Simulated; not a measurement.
Relaxed bulk TiAl2:

```yaml
crystal:
  lattice:
    - [1.96664, -6.07474, 0.00000]
    - [1.96664, 6.07474, 0.00000]
    - [0.00000, 0.00000, 4.00775]
  atoms:
    - { symbol: Ti, position: [0.65602, 0.34398, 0.00000] }
    - { symbol: Ti, position: [0.34398, 0.65602, 0.00000] }
    - { symbol: Al, position: [0.00000, 0.00000, 0.00000] }
    - { symbol: Al, position: [0.82709, 0.17291, 0.50000] }
    - { symbol: Al, position: [0.17291, 0.82709, 0.50000] }
    - { symbol: Al, position: [0.50000, 0.50000, 0.50000] }
```

Miller indices refer to the conventional cell of Cmmm (No. 65), a = 3.933 Å, b = 12.149 Å, c = 4.008 Å, α = 90.00°, β = 90.00°, γ = 90.00°.

The (001) slab of 6 planes, 10.0 Å thick with 15 Å of vacuum as cut; outer planes Ti2Al (top) and Al (bottom).

Theory: DFT PBE, scalar-relativistic, plane waves, PAW. Settings: cutoff 420 eV, Γ-centred mesh 9×6×1 on the computed 18-atom cell, Gaussian smearing of 0.10 eV; no spin polarisation. The cell repeats along c with a dipole correction in the vacuum.

With the atoms at the bulk's places:

```json
{
 "Surface energy (mean of both faces)": "1.98 J/m²",
 "Work function": "4.20 eV (top), 4.28 eV (bottom)",
 "Dipole of the slab along +c, per cell": "0.01 e·Å"
}
```

Question: What changes when all atoms relax within this surface cell and its symmetry?

Answer: The energy falls by 0.074 J/m² a face, and the largest move is 0.14 Å.

```
Surface energy (mean of both faces)   : 1.91 J/m²
Work function                         : 4.32 eV (top), 4.04 eV (bottom)
Dipole of the slab along +c, per cell : -0.04 e·Å
```

```
plane (bottom to top) atoms spacing to next, bulk (Å) relaxed (Å) change (%) rumpling (Å)
                    1    Al3                      2.004        1.965        -2.0         0.162
                    2  Ti2Al                      2.004        2.006        +0.1         0.015
                    3    Al3                      2.004        1.999        -0.2         0.001
                    4  Ti2Al                      2.004        2.010        +0.3         0.002
                    5    Al3                      2.004        1.955        -2.4         0.052
                    6  Ti2Al                                                             0.208
```

Wall time of the runs, where recorded: PBE single point (2 runs, 6 to 18 atoms), 9.8 to 99 s each on 2 threads; PBE cell relaxation (6 atoms), 4.3 min on one thread; PBE relaxation (18 atoms), 7.8 min on 2 threads. They ran on various Arm Neoverse and Intel Xeon processors. Launch command of the longest: `dft run input.yaml --threads 2 --pin off --max-ram 5120MiB --backend cpu --events-out ev --progress --plain --runs-dir out`. Each time covers all that its run computed. The hosts were shared with other jobs. The program was a development build.
